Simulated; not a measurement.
Runs of the program on TlCu2S2 (Thalcusite). The structure is tetragonal, space group I4/mmm (No. 139). Conventional cell: a = 3.777 Å, b = 3.777 Å, c = 13.379 Å, α = 90.00°, β = 90.00°, γ = 90.00°. Tl (site symmetry 4/mmm) has 8 S at 3.26 Å as nearest neighbours. Around Cu (site symmetry -4m2) lie 4 S at 2.39 Å and 4 Cu at 2.67 Å. Around S (site symmetry 4mm) lie 4 Cu at 2.39 Å.

| task | level | U | cell | k mesh | cutoff (eV) | points for each segment of the path | hubbard projectors | double counting | gap on the mesh (eV) | pressure (GPa) | relaxed volume (Å³/atom) | largest force (eV/Å) |
| --- | --- | --- | --- | --- | --- | --- | --- | --- | --- | --- | --- | --- |
| band structure | LDA+U | Cu d U = 1 eV | as given | 10 × 10 × 10 | 420 | 14 | ortho-atomic (the default) | fll (the default) | none | -7.4 | - | 1.07 |
| band structure | LDA | - | as given | 10 × 10 × 10 | 420 | 14 | - | - | none | -7.5 | - | (c) |
| band structure | BLYP | - | as given | 7 × 7 × 7 | 420 | 14 | - | - | none | 4.8 | - | (b) |
| relaxation of cell and atoms | PBEsol+D4 | - | relaxed | 7 × 7 × 7 | 420 | - | - | - | none | 0.0 | 17.68 | - |
| relaxation of cell and atoms | PBEsol | - | relaxed | 7 × 7 × 7 | 420 | - | - | - | none | 0.0 | 18.31 | - |
| band structure | LDA+U | Cu d U = 5 eV | as given | 10 × 10 × 10 | 420 | 14 | ortho-atomic (the default) | fll (the default) | none | -6.6 | - | 0.80 |
| band structure | PBEsol | - | as given | 7 × 7 × 7 | 420 | 14 | - | - | none | -4.8 | - | 0.96 |
| relaxation of cell and atoms | PBEsol+D3(BJ) | - | relaxed | 7 × 7 × 7 | 420 | - | - | - | none | 0.0 | 17.27 | - |
| band structure | LDA+U | Cu d U = 3 eV | as given | 10 × 10 × 10 | 420 | 14 | ortho-atomic (the default) | fll (the default) | none | -7.0 | - | 0.94 |
| band structure | LDA+U | Cu d U = 6 eV | as given | 10 × 10 × 10 | 420 | 14 | ortho-atomic (the default) | fll (the default) | none | -6.3 | - | 0.72 |
| band structure | LDA+U | Cu d U = 2 eV | as given | 10 × 10 × 10 | 420 | 14 | ortho-atomic (the default) | fll (the default) | none | (a) | - | 1.01 |
| band structure | r2SCAN | - | as given | 7 × 7 × 7 | 500 | 14 | - | - | none | -2.2 | - | (d) |

Alike in all rows: potentials or basis built-in PAW; no spin polarisation; smearing fermi-dirac 0.05 eV.

**Question.** Fill in the values left out.

**Answer.** (a) -7.2; (b) 0.50; (c) 1.13; (d) 0.97.

Caveats: the run has no spin polarisation; the PAW data sets come from PBE, with cores solved anew for the run's functional, which leaves a small shift of forces and pressure; U without spin polarisation on a metal has little footing (some runs); forces of over 1 eV/Å show positions far from the minimum, so gaps and moduli don't describe the material at rest (some runs); the plane-wave basis is chosen anew once the cell has moved, so the energies of steps on either side of that aren't comparable (some runs); pairwise dispersion overbinds metals, which lowers pressure and volume (some runs); the potentials were made for another functional, which shifts forces and pressure (some runs).

A k mesh can miss the band edges, and the runs leave out spin-orbit coupling on Tl.

A gap of «none» marks a metal or a gap under the smearing width.

Not every run made on this cell is shown here.

Time and hardware: 12 timed runs behind this (inputs of 5 atoms) took 13 to 54 s of wall time each (median 38 s), on 2 threads of various Arm Neoverse processors. For example: PBEsol band structure, 13 s; BLYP band structure, 20 s; PBEsol+D3(BJ) cell relaxation, 27 s; PBEsol+D4 cell relaxation, 28 s; LDA band structure, 46 s; LDA+U band structure (5 runs), 45 to 54 s each. Launch command: `dft run input.yaml --threads 2 --pin off --max-ram 5632MiB --backend cpu --events-out ev --progress --plain --runs-dir out`. Each time covers all that its run computed. The hosts were shared with other jobs. The program was a development build.
